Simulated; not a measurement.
Na2Te: the gap under strain

Na2Te, Fm-3m, a = 7.246 Å. The structure is a COD entry; whether it is the stable form wasn't checked. The program: PBEsol, PAW, 420 eV, Γ-centred 6×6×4 mesh on 6 atoms, Gaussian smearing 0.02 eV; no spin polarisation. Series: equal strain along all axes, cell held, atoms fixed by symmetry; x is the strain in per cent. The gap is sought over the whole zone.

| x (%) | gap y (eV) |
| --- | --- |
| -4.5 | ? |
| -3.0 | 2.268 |
| -1.5 | 2.140 |
| 0.0 | 2.020 |
| 1.5 | 1.909 |
| 3.0 | 1.805 |
| 4.5 | 1.708 |

Problem. Fit y = E0 + c1 x + c2 x² to the other rows, give the deformation potential for this strain, and predict the missing gap.

Solution. Least squares on the rows shown. y = 2.0205 − 0.077198 x + 0.0017381 x². The deformation potential is 100 c1 = -7.72 eV per unit strain of each axis, or a third of that, -2.57 eV, as the usual dE_g/d ln V. At x = -4.5 the fit asked for gives 2.403 eV. The run gave 2.406 eV, so the fit is 0.003 eV too low, a small miss on the scale of the series.

Spin-orbit coupling is left out, which matters for the bands of heavy elements. Semilocal functionals give gaps under the measured ones; changes of the gap mostly carry over better.

Run times: 14 of the runs behind this (inputs of 6 atoms) took 10 to 57 s of wall time each (median 27 s), on one thread of Arm Neoverse V1 or Intel Xeon Platinum 8175M (Skylake/Cascade Lake). The hosts were shared with other jobs. The program was a development build.
